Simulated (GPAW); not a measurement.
Write an ASE script for GPAW 26.7.0 that does the following.

| Quantity | Value |
| --- | --- |
| Task | relaxation of cell and atoms |
| Functional | RPBE |
| Potentials or basis | the program's PAW data sets (release 1.2.1) made for this functional |
| Cutoff | 600 eV |
| Basis | pw |
| k mesh | 6 × 6 × 3 |
| Occupations | fermi-dirac, width 0.05 eV |
| Spin | no spin polarisation |
| Maxiter | 150 |
| Optimizer | BFGS |
| Fmax | 0.02 eV/Å |
| Max steps | 40 |
| Convergence | density=1e-06 energy=1e-06 eigenstates=1e-10 |

The structure of SnSe2 lies in POSCAR:

```
SnSe2
1.0
    3.8110000000      0.0000000000      0.0000000000
   -1.9055000000      3.3004228138      0.0000000000
    0.0000000000      0.0000000000      6.1360000000
Sn Se
1 2
Direct
    0.0000000000      0.0000000000      0.0000000000
    0.6666666667      0.3333333333      0.7510000000
    0.3333333333      0.6666666667      0.2490000000
```

The input as run:

run.py

```python
from ase.filters import FrechetCellFilter
from ase.io import read, write
from ase.optimize import BFGS
from gpaw import GPAW, PW

atoms = read('POSCAR')

calc = GPAW(mode=PW(600),
            xc='RPBE',
            kpts={'size': (6, 6, 3), 'gamma': True},
            occupations={'name': 'fermi-dirac', 'width': 0.05},
            nbands=24,
            convergence={'density': 1e-06, 'energy': 1e-06, 'eigenstates': 1e-10},
            maxiter=150,
            txt='gpaw.txt')
atoms.calc = calc
opt = BFGS(FrechetCellFilter(atoms), trajectory='relax.traj', logfile='-')
done = opt.run(fmax=0.02, steps=40)
calc.write('gs.gpw')
write('result.traj', atoms)
print('Converged:', done)
print('Cell:', atoms.cell.cellpar().round(4))
print('Volume:', round(atoms.get_volume(), 4))
print(atoms.get_scaled_positions().round(5))
```

Potentials or basis: the program's PAW data sets (release 1.2.1) made for this functional, pw.

Command:

```bash
$ OMP_NUM_THREADS=1 python run.py
```

Results of the run:

The relaxed volume is 35.97 Å³/atom, the relaxed cell is a = 3.913 Å, b = 3.913 Å, c = 8.139 Å, α = 90.00°, β = 90.00°, γ = 120.00° and the space group after relaxing (to 0.05 Å) is P-3m1 (No. 164). The energy gained by relaxing is 93.3 meV/atom. The ionic steps are 16, the pressure after relaxing is 0.0 GPa and the largest force after relaxing is 0.005 eV/Å. The band gap on the k mesh is 0.87 eV, indirect (least direct gap 1.15 eV).

Caveat: the real-space grid changes only in steps as the cell moves; the volume moved by over 15 % at a fixed basis, so the end points are rough; spin-orbit coupling is left out, which moves the levels of the heavy elements; an odd mesh through Γ misses points on the zone boundary, where band edges often lie; this functional lacks dispersion, which binds the layers, so the pressure and a relaxed spacing across them are unreliable, and here the layers came unbound; the volume moved by +40 % from the deposited cell, more than functionals usually miss.

Run time: 7.3 min on 1 thread of Arm Neoverse V1, on a shared host, peak memory 0.28 GiB.
